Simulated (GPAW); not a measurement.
The system is Co3W.

```xyz
4
Lattice="3.5669 0.0000 0.0000 0.0000 3.5669 0.0000 0.0000 0.0000 3.5669" Properties=species:S:1:pos:R:3 pbc="T T T"
W     0.0000    0.0000    0.0000
Co    0.0000    1.7834    1.7834
Co    1.7834    0.0000    1.7834
Co    1.7834    1.7834    0.0000
```

The cell comes from a database or a generator and needn't be the stable form of this composition.

* Program: GPAW 26.7.0
* Task: relaxation of cell and atoms
* Functional: PBEsol
* Dispersion: D3(BJ)+ATM
* Potentials or basis: PAW data sets generated in the run's folder for this functional
* Cutoff: 600 eV
* Basis: pw
* k mesh: 6 × 6 × 6
* Occupations: fermi-dirac, width 0.05 eV
* Spin: collinear spin, ferromagnetic start
* Starting moments: [0.0, 2.0, 2.0, 2.0] μB

At the start: pressure -9.4 GPa; volume 11.34 Å³/atom.

Task: Where does the relaxation end?

Result: Over 4 steps the energy falls by 7.8 meV/atom and the volume is 11.00 Å³/atom (-3.1 %); space group Pm-3m (No. 221, to 0.05 Å); moment 0.37 μB per cell.

The path:
```csv
step,energy change (eV),largest force (eV/Å),pressure (GPa),volume (Å³)
1,0.0000,0.0000,-9.43,45.38
2,-0.0147,0.0000,-7.37,45.06
3,-0.0308,0.0000,0.30,43.95
4,-0.0312,0.0000,-0.01,43.99
```

Final structure:
```yaml
crystal:
  lattice:
    - [3.53019, 0.00000, 0.00000]
    - [0.00000, 3.53019, 0.00000]
    - [0.00000, 0.00000, 3.53019]
  atoms:
    - { symbol: W, position: [0.00000, 0.00000, 0.00000] }
    - { symbol: Co, position: [0.00000, 0.50000, 0.50000] }
    - { symbol: Co, position: [0.50000, 0.00000, 0.50000] }
    - { symbol: Co, position: [0.50000, 0.50000, 0.00000] }
```

Caveat: each step starts from the last one's moments, so a moment once lost doesn't come back; the real-space grid changes only in steps as the cell moves; pairwise dispersion overbinds metals, which lowers pressure and volume.

The GPAW run behind this (4 atoms in its input) took 3.4 min of wall time on one thread of Arm Neoverse V2. The host was shared with other jobs.
